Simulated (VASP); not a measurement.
**GeI2 in VASP: the effect of exact exchange**

Crystal: GeI2.

```
I Ge
1.0
     4.13000    0.00000    0.00000
    -2.06500    3.57668    0.00000
     0.00000    0.00000    6.79000
I Ge
2 1
Direct
  0.66667 0.33333 0.75000
  0.33333 0.66667 0.25000
  0.00000 0.00000 0.00000
```

Alike in all runs:

```yaml
Program: VASP 6.6.1
Task: single point
Functional: PBE0(alpha)
Potentials_or_basis: VASP PAW PBE potentials, release 64 (I, Ge_d)
Cutoff: 520 eV
k_mesh: 4 × 4 × 2
Occupations: fermi-dirac, width 0.05 eV
Spin: no spin polarisation
```

Task: One run gave: gap on the mesh 3.19 eV; pressure 3.2 GPa; largest force 0.35 eV/Å. Which exact exchange did it use?
A. 0.15
B. 0.05
C. 0.25
D. 0.4
E. 0.1

Result: C.

```csv
exact exchange,gap on the mesh (eV),pressure (GPa),largest force (eV/Å)
0.05,2.17,3.9,0.44
0.1,2.42,3.7,0.41
0.15,2.67,3.5,0.39
0.2,2.93,3.3,0.37
0.25,3.19,3.2,0.35
0.3,3.45,3.0,0.33
0.4,3.99,2.7,0.29
0.5,4.55,2.4,0.25
```

Caveats: all runs use coarse meshes; the PAW data sets were made with another functional, which shifts forces and pressure a little; spin-orbit coupling is left out, which moves the levels of the heavy elements; the cell's inner coordinates are idealised or old, which leaves forces on the atoms.

A k mesh can miss the band edges.

Timing: 8 timed runs behind this (PBE0(alpha) single point; inputs of 3 atoms) took 3 to 4.4 min of wall time each (median 3.9 min), on one MPI rank of Intel Xeon Platinum 8488C (Sapphire Rapids). Launch command: `mpirun -np 1 vasp_std > vasp.out`. The hosts were shared, so the times are rough.
